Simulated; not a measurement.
Wanted: the native input for a run.

```yaml
Task: band structure
Functional: LDA
Potentials_or_basis: all-electron LAPW, scalar-relativistic
Cutoff: 413 eV (chosen from the basis error)
Basis_error_allowed: 0.002 eV/atom
k_mesh: 9 × 9 × 5
Occupations: fermi-dirac, width 0.05 eV
Spin: no spin polarisation
```

The system is CuO.

```xyz
4
Lattice="2.8795 0.0000 0.0000 0.0391 2.8793 0.0000 0.0175 0.0172 5.1763" Properties=species:S:1:pos:R:3 pbc="T T T"
Cu    0.0195    1.4396    0.0000
Cu    1.4485    0.0086    2.5882
O     2.8881    0.0177    3.8817
O     0.0479    2.8788    1.2947
```

The cell comes from a database or a generator and needn't be the stable form of this composition.

The input as run:

input.yaml

```yaml
crystal:
  lattice:
    - [2.8795009639, 0.0, 0.0]
    - [0.039072758, 2.8792794796, 0.0]
    - [0.0174953863, 0.0172449008, 5.1763391994]
  atoms:
    - { symbol: Cu, position: [0.0, 0.5, 0.0] }
    - { symbol: Cu, position: [0.5, 0.0, 0.5] }
    - { symbol: O, position: [0.99842397, 0.00167178, 0.7498871] }
    - { symbol: O, position: [0.00157603, 0.99832822, 0.2501129] }
kpoints:
  mp_grid: { grid: [9, 9, 5] }
  band_path:
    path:
      - [0.0, 0.0, 0.0]
      - [0.5, 0.5, 0.0]
      - [0.5009280546, 0.5009280546, 0.4940215567]
      - [0.5, 0.5, 0.5]
      - [0.5075950467, 0.4924049533, 0.5]
    npoints: 8
scf:
  occupations: { method: fermi_dirac, width: 0.05 }
hamiltonian:
  xc: lda
  pseudopotentials: { kind: all_electron, lapw: { basis_error: 0.002 } }
output:
  forces: true
  stress: true
  eigenvalues: true
```

Potentials or basis: all-electron LAPW, scalar-relativistic.

Launch:

```sh
$ dft run input.yaml --threads 2 --pin off --max-ram 8192MiB --backend cpu --events-out ev --progress --plain --runs-dir out
```

It gave:

The pressure is -8.3 GPa, the largest force is 0.015 eV/Å and the band gap along the path is none (metal or under the smearing width).

Caveat: the run has no spin polarisation; semilocal functionals often make such compounds metallic where correlation or magnetic order opens a gap, which also shifts bond lengths.

Wall time 77 s on 2 threads of Arm Neoverse V1 (shared host), peak memory 1.2 GiB.
